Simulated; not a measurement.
AlGaN₂ (P-4m2), symmetry broken, then relaxed

All numbers below come from DFT LDA, scalar-relativistic, plane waves, PAW. Settings: plane waves to 420 eV, k-mesh 8×8×4 (Γ-centred), Gaussian smearing 0.05 eV. No spin polarisation. Energies are free energies at this smearing, counted from the undisturbed cell; pressure is positive in compression.

The starting cell (relaxed at this level; it needn't be the usual structure):

```
CELL_PARAMETERS angstrom
3.11529 0.00000 0.00000
0.00000 3.11529 0.00000
0.00000 0.00000 8.76866
ATOMIC_POSITIONS crystal
Al 0.50000 0.50000 0.25000
Al 0.50000 0.50000 0.75000
Ga 0.00000 0.00000 0.50000
Ga 0.00000 0.00000 0.00000
N 0.50000 0.00000 0.37003
N 0.50000 0.00000 0.87003
N 0.00000 0.50000 0.12997
N 0.00000 0.50000 0.62997
```

The atoms are displaced (Å, in the unstrained cell):

```
atom ux uy uz
 Al1  -0.069  -0.095   0.093
 Al2  -0.069  -0.095   0.093
 Ga3   0.023   0.032  -0.031
 Ga4   0.023   0.032  -0.031
  N5   0.023   0.032  -0.031
  N6   0.023   0.032  -0.031
  N7   0.023   0.032  -0.031
  N8   0.023   0.032  -0.031
```

Cell and atoms are then relaxed.

**Question.** Does the relaxation return to the undisturbed structure?

**Answer.** Yes (up to a choice of domain or origin): same space group and volume, and an energy 0.0 meV/atom from it. The disturbance itself cost 107.4 meV/atom. The final space group reads P-4m2 (tolerance 0.05 Å) and the volume changes by 0.00 %.

Final structure:

```
Al Ga N
1.0
     3.11525   -0.00003    0.00000
    -0.00003    3.11524    0.00000
     0.00000    0.00000    8.76881
Al Ga N
2 2 4
Direct
  0.50000 0.50000 0.25000
  0.50000 0.50000 0.75000
  0.00000 0.00000 0.50000
  0.00000 0.00000 0.00000
  0.50000 0.00000 0.37001
  0.50000 0.00000 0.87001
  0.00000 0.50000 0.12999
  0.00000 0.50000 0.62999
```

The relaxation, step by step (energy from the first step; small jumps at an unchanged geometry come where the plane waves are selected anew for the new cell):

```
step  ΔE (meV/atom) largest force component (eV/Å) pressure (GPa)
   1            0.0                           3.300            3.02
   2          -67.4                           2.004            1.36
   3         -105.0                           0.069            0.36
   4         -107.4                           0.018            0.02
   5         -107.4                           0.004           -0.02
   6         -107.4                           0.004            0.00
```

Frames along the relaxation (Å, eV/Å):

```xyz
8
Lattice="3.115 0.000 0.000 0.000 3.115 0.000 0.000 0.000 8.769" Properties=species:S:1:pos:R:3:forces:R:3 pbc="T T T" step=1
Al    1.489    1.463    2.285    0.909    3.291   -3.300
Al    1.489    1.463    6.670    0.909    3.291   -3.300
Ga    0.023    0.032    4.353   -0.142   -0.164    1.125
Ga    0.023    0.032   -0.031   -0.142   -0.164    1.125
N     1.581    0.032    3.214   -0.086   -2.766    1.523
N     1.581    0.032    7.598   -0.086   -2.766    1.523
N     0.023    1.589    1.109   -0.681   -0.361    0.652
N     0.023    1.589    5.493   -0.681   -0.361    0.652
8
Lattice="3.136 -0.013 -0.006 -0.013 3.110 0.012 -0.016 0.033 8.731" Properties=species:S:1:pos:R:3:forces:R:3 pbc="T T T" step=2
Al    1.522    1.497    2.229    0.683    2.004   -1.609
Al    1.514    1.513    6.594    0.683    2.004   -1.609
Ga   -0.001    0.034    4.362   -0.022   -0.068    0.130
Ga    0.008    0.018   -0.004   -0.022   -0.068    0.130
N     1.569    0.035    3.208   -0.051   -1.770    0.961
N     1.560    0.051    7.574   -0.051   -1.770    0.961
N     0.011    1.572    1.122   -0.610   -0.165    0.517
N     0.003    1.588    5.488   -0.610   -0.165    0.517
8
Lattice="3.093 -0.005 0.011 -0.005 3.132 -0.022 0.031 -0.062 8.768" Properties=species:S:1:pos:R:3:forces:R:3 pbc="T T T" step=3
Al    1.552    1.546    2.190   -0.051   -0.029    0.001
Al    1.568    1.515    6.575   -0.051   -0.029    0.001
Ga    0.012   -0.038    4.390   -0.005    0.021   -0.048
Ga   -0.003   -0.007    0.006   -0.005    0.021   -0.048
N     1.560   -0.021    3.243    0.012    0.028    0.069
N     1.575   -0.052    7.628    0.012    0.028    0.069
N     0.004    1.562    1.125    0.044   -0.020   -0.022
N     0.019    1.531    5.510    0.044   -0.020   -0.022
8
Lattice="3.116 0.000 0.000 0.000 3.116 0.000 0.000 0.000 8.764" Properties=species:S:1:pos:R:3:forces:R:3 pbc="T T T" step=4
Al    1.558    1.558    2.191   -0.001    0.000   -0.004
Al    1.558    1.558    6.573   -0.001    0.000   -0.004
Ga    0.000    0.000    4.382   -0.003    0.004   -0.005
Ga    0.000    0.000    0.000   -0.003    0.004   -0.005
N     1.558    0.000    3.243    0.003   -0.001   -0.010
N     1.558    0.000    7.625    0.003   -0.001   -0.010
N     0.000    1.558    1.138    0.001   -0.003    0.018
N     0.000    1.558    5.520    0.001   -0.003    0.018
8
Lattice="3.115 0.000 0.000 0.000 3.115 0.000 0.000 0.000 8.769" Properties=species:S:1:pos:R:3:forces:R:3 pbc="T T T" step=5
Al    1.558    1.558    2.192    0.000    0.000    0.000
Al    1.558    1.558    6.577    0.000    0.000    0.000
Ga    0.000    0.000    4.384    0.000    0.000    0.000
Ga    0.000    0.000    0.000    0.000    0.000    0.000
N     1.558    0.000    3.245    0.000    0.000    0.004
N     1.558    0.000    7.629    0.000    0.000    0.004
N     0.000    1.558    1.140    0.000    0.000   -0.004
N     0.000    1.558    5.524    0.000    0.000   -0.004
8
Lattice="3.115 0.000 0.000 0.000 3.115 0.000 0.000 0.000 8.769" Properties=species:S:1:pos:R:3:forces:R:3 pbc="T T T" step=6
Al    1.558    1.558    2.192    0.000    0.000    0.000
Al    1.558    1.558    6.577    0.000    0.000    0.000
Ga    0.000    0.000    4.384    0.000    0.000    0.000
Ga    0.000    0.000    0.000    0.000    0.000    0.000
N     1.558    0.000    3.245    0.000    0.000    0.004
N     1.558    0.000    7.629    0.000    0.000    0.004
N     0.000    1.558    1.140    0.000    0.000   -0.004
N     0.000    1.558    5.524    0.000    0.000   -0.004
```

Cost: 3 runs of about 1.8 core-minutes in all, on Oxide Virtual Turin-like Processor (Zen 5) (shared hosts).